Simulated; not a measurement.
Take a crystal in which Ti has been replaced by Co on all its sites, with the cell rescaled by a rough guess (in some cases also distorted within its space group) and nothing relaxed:

```
CELL_PARAMETERS angstrom
3.73852 0.00000 0.00000
0.00000 3.73852 0.00000
0.00000 0.00000 3.73852
ATOMIC_POSITIONS crystal
Co 0.00000 0.50000 0.50000
Co 0.50000 0.00000 0.50000
Co 0.50000 0.50000 0.00000
Ta 0.00000 0.00000 0.00000
```

The calculation used DFT PBEsol, scalar-relativistic, plane waves, PAW.

Cutoff 420 eV; k points 12×12×12 on the computed 4-atom cell (Γ-centred); Gaussian smearing, width 0.10 eV; collinear spin from starting moments 0.79 0.79 0.79 -0.24 μB.

Question: What pressure does the cell carry?

Answer: The pressure is -23.2 GPa (positive in compression), so the cell would contract.

Question: Is it a metal on this mesh?

Answer: Yes, a band crosses the Fermi level.

Question: What is its energy against the elements in their standard states?

Answer: -0.149 eV/atom at this unrelaxed geometry, with the elements in the same functional.

Question: What moments result?

Answer: Co1 0.76, Co2 0.76, Co3 0.76, Ta4 -0.22 μB.

Spin-orbit coupling is left out, which matters for the bands of heavy elements.

Time and hardware: 3 timed runs behind this needed 4.1 to 47 s of wall time each, on one thread (processor not recorded). For example: PBEsol single point, 47 s. Launch command of the longest: `dft run input.yaml --threads 1 --pin off --max-ram 1331MiB --backend cpu --events-out ev --progress --plain --runs-dir out`. The program was a development build.
